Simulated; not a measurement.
Starting structure of a cell relaxation (symmetry kept):

```
CELL_PARAMETERS angstrom
0.00000 2.28451 2.28451
2.28451 0.00000 2.28451
2.28451 2.28451 0.00000
ATOMIC_POSITIONS crystal
Be 0.25000 0.25000 0.25000
Be 0.75000 0.75000 0.75000
B 0.00000 0.00000 0.00000
```

All numbers below come from an electronic-structure code, DFT LDA, scalar-relativistic, plane waves, PAW.

Plane waves to 420 eV, a k mesh through Γ of 16×16×16 on the computed 3-atom cell and Gaussian smearing (0.10 eV); no spin polarisation.

**Question.** What does it relax to?

**Answer.** The volume goes down by 0.32 Å³/atom to 7.63 Å³/atom, and the energy falls by 6.3 meV/atom. Final structure:
```cif
data_structure
_symmetry_space_group_name_H-M 'P 1'
_symmetry_Int_Tables_number 1
_cell_length_a 3.1867
_cell_length_b 3.1867
_cell_length_c 3.1867
_cell_angle_alpha 60.000
_cell_angle_beta 60.000
_cell_angle_gamma 60.000
_cell_volume 22.88
loop_
_atom_site_label
_atom_site_type_symbol
_atom_site_fract_x
_atom_site_fract_y
_atom_site_fract_z
_atom_site_occupancy
Be1 Be 0.25000 0.25000 0.25000 1
Be2 Be 0.75000 0.75000 0.75000 1
B1 B 0.00000 0.00000 0.00000 1
```

Cost: 1 run of about 0.17 core-minutes, on Arm Neoverse V1 (shared hosts).